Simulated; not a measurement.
# A run on Ti₂C that went wrong

Someone meant to compute Ti₂C with PBEsol, plane waves and PAW and wrote this input.

```yaml
crystal:
  lattice:
    - [1.540698181, 0.8895225095, 4.8137698526]
    - [-1.540698181, 0.8895225095, 4.8137698526]
    - [0.0, -1.779045019, 4.8137698526]
  atoms:
    - { symbol: Ti, position: [0.24549783, 0.24549783, 0.24549783] }
    - { symbol: Ti, position: [0.75450217, 0.75450217, 0.75450217] }
    - { symbol: C, position: [0.5, 0.5, 0.5] }
basis:
  ecutwfc: 110
kpoints:
  mp_grid: { grid: [18, 18, 18] }
hamiltonian:
  xc: pbesol
scf:
  occupations: { method: gaussian, width: 0.1 }
  max_iter: 60
output:
  forces: true
  stress: true
  eigenvalues: true
```

Command:

```bash
dft run input.yaml --threads 1 --pin off --max-ram 2560MiB --backend cpu --events-out ev --progress --plain --runs-dir out
```

From the log (HF is the Harris–Foulkes energy, dr2 the density residual in eV):

```text
Crystal: 3 atoms, lattice volume = 39.583 Å³
Basis set: ecut = 110 eV, 111 PW (Γ), FFT grids on a1−a3, a2−a3, a3, exchange–correlation on 30×30×36 points (8 copies of the dense FFT grid, shifted against one another)
Bands: 18, of which v1, the nominal top of the filled ones, is band 14 counted from 1 (13 counted from 0)
Symmetry: 12 space group operations
Space group: R-3m (ITA 166), of the structure as read, at distance tolerance 3.4e-5 Å
k-points: 580 of 5832
PAW frozen core: Ti, regenerated for the run's functional, and the local potential with it (the file was generated under x = pbe(κ = 0.804, μ = 0.2195), c = pbe(β = 0.0667))
PAW frozen core: C, regenerated for the run's functional, and the local potential with it (the file was generated under x = pbe(κ = 0.804, μ = 0.2195), c = pbe(β = 0.0667))
Initial density: superposition of atomic densities, corrected by the library's trained network
SCF iter   1: HF=-5090.075032 eV  Δρ=4.35e-1  dr2=4.97e1
SCF iter   2: HF=-5064.583890 eV  Δρ=2.48e-1  dr2=1.67e1
SCF iter   3: HF=-5053.331027 eV  Δρ=2.47e-2  dr2=3.03e-1
SCF iter   4: HF=-5053.375055 eV  Δρ=3.76e-3  dr2=4.58e-3
SCF iter   5: HF=-5053.374301 eV  Δρ=1.09e-3  dr2=4.21e-4
SCF iter   6: HF=-5053.374250 eV  Δρ=1.97e-4  dr2=1.67e-5
SCF iter   7: HF=-5053.372936 eV  Δρ=5.19e-5  dr2=1.08e-6
SCF iter   8: F=-5053.372936 eV  HF=-5053.372936 eV  Δρ=3.76e-6  dr2=4.54e-9
SCF 1 converged in 8 iterations: F = -5053.372936 eV  dr2 = 4.54e-9
SCF converged after 8 iterations
Free energy (F): -5053.372936 eV
E sigma→0 (E₀):  -5053.368389 eV
Entropy (-TS):   -0.009093 eV (-3.031 meV/atom)
Fermi energy:    14.788278 eV
--- Forces (eV/Å), atoms counted from 1 ---
  atom   1  Ti     0.00000000     0.00000000     6.34568006
  atom   2  Ti     0.00000000     0.00000000    -6.34568006
  atom   3  C      0.00000000     0.00000000     0.00000000
--- Stress (GPa, compression-positive) ---
      -15.659857       0.000000       0.000000
        0.000000     -15.659857      -0.000000
        0.000000      -0.000000      -3.643701
  P = ⅓ Tr σ = -11.6545 GPa (-116.545 kbar)
```

Question: What is the cause?
A. Spin-orbit coupling without non-collinear spin
B. A smearing that washes the moments out
C. A cutoff far under the potentials' need
D. Plain mixing at a large step in a long cell
E. A relaxation cut at too few steps

Answer: C. The plane waves can't represent the pseudo-wavefunctions. The cure is the recommended cutoff.

The change to the input (which also takes the iteration limit of the reference run):

```diff
 basis:
-  ecutwfc: 110
+  ecutwfc: 420
 scf:
-  max_iter: 60
```

Result of the mended run: a pressure of -4.69 GPa, a largest force of 0.199 eV/Å, no gap. The faulty run's energy lay 47.74 eV per atom higher.

The mended run took 24 s on 1 thread of Arm Neoverse V1, with other jobs on the host, peak memory 0.57 GiB.